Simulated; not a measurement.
SnS, 4 atoms in the cell. The structure is orthorhombic, space group Cmcm (No. 63). The conventional cell has a = 4.148 Å, b = 11.480 Å, c = 4.177 Å, α = 90.00°, β = 90.00°, γ = 90.00°. Sn (site symmetry m2m) is surrounded by 5 S at 2.63 to 2.96 Å. Around S (site symmetry m2m) lie 5 Sn at 2.63 to 2.96 Å. Measurements of this composition are mostly on another form, of space group No. 62.

- Program: an electronic-structure code
- Task: single point
- Functional: PBE
- Potentials or basis: built-in PAW
- Cutoff: 420 eV (not typed: the program's choice for these potentials)
- k mesh: 7 × 7 × 7
- Occupations: gaussian, width 0.016 eV
- Spin: no spin polarisation

Potentials or basis: built-in PAW.

The run is started by

```sh
$ dft run input.yaml --threads 2 --pin off --max-ram 5632MiB --backend cpu --events-out ev --progress --plain --runs-dir out
```

Hardware: 2 threads of Intel(R) Xeon(R) Processor @ 2.70GHz, with other jobs on the host.

Problem. Estimate the wall time of this run.

Solution. It took 5.3 s on 2 threads of Intel(R) Xeon(R) Processor @ 2.70GHz (shared host), peak memory 0.47 GiB. Counts: scf iterations 6, plane waves 1941, k points 64, bands 24.
